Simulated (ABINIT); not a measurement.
## YbSi2: single point with PBEsol

Crystal: YbSi2.

```
Yb Si
1.0
     3.77100    0.00000    0.00000
    -1.88550    3.26578    0.00000
     0.00000    0.00000    4.09800
Yb Si
1 2
Direct
  0.00000 0.00000 0.00000
  0.66667 0.33333 0.50000
  0.33333 0.66667 0.50000
```

| Quantity | Value |
| --- | --- |
| Program | ABINIT 10.8.3 (patched build) |
| Task | single point |
| Functional | PBEsol |
| Potentials or basis | JTH PAW PBE v2.0 |
| Cutoff | 544 eV |
| k mesh | 8 × 8 × 7 |
| Occupations | fermi-dirac, width 0.05 eV |
| Spin | collinear spin, ferromagnetic start |
| Starting moments | [2.5, 0.0, 0.0] μB |
| Fine-grid cutoff | 1088.46 eV |

The pressure is 12.2 GPa. The band gap on the k mesh is none (metal or under the smearing width). The net moment is 0.00 μB per cell and the valence electrons inside the program's atomic spheres are Yb 21.97; Si 1.67.

Stress tensor (GPa, compression positive):
```
19.73  0.00  0.00
 0.00 19.73  0.00
 0.00  0.00 -2.80
```

Levels at points of the mesh, in eV from the Fermi level:
Spin up:
| k point | band 12 | band 13 | band 14 | band 15 | band 16 | band 17 | band 18 | band 19 | band 20 | band 21 |
| --- | --- | --- | --- | --- | --- | --- | --- | --- | --- | --- |
| (0.00, 0.00, 0.00) | -0.90 | -0.78 | -0.78 | -0.56 | -0.53 | 1.10 | 1.71 | 1.71 | 3.91 | 3.91 |
| (0.50, 0.00, 0.00) | -0.70 | -0.70 | -0.68 | -0.57 | -0.53 | 1.03 | 2.18 | 2.56 | 3.45 | 5.35 |
Spin down:
```csv
k point,band 13,band 14,band 15,band 16,band 17,band 18,band 19,band 20
"(0.00, 0.00, 0.00)",-0.78,-0.78,-0.56,-0.53,1.10,1.71,1.71,3.91
"(0.50, 0.00, 0.00)",-0.70,-0.68,-0.57,-0.53,1.03,2.18,2.56,3.45
```

It took 8.6 min on 1 thread of Arm Neoverse V1, on a shared host, peak memory 0.24 GiB.

Caveat: the PAW data sets were made with another functional, which shifts forces and pressure a little; spin-orbit coupling is left out, which moves the levels of the heavy elements; without U or exact exchange the f levels are misplaced, which can close gaps and shift moments and volumes. The state reached can hang on the start; a lower one may exist.
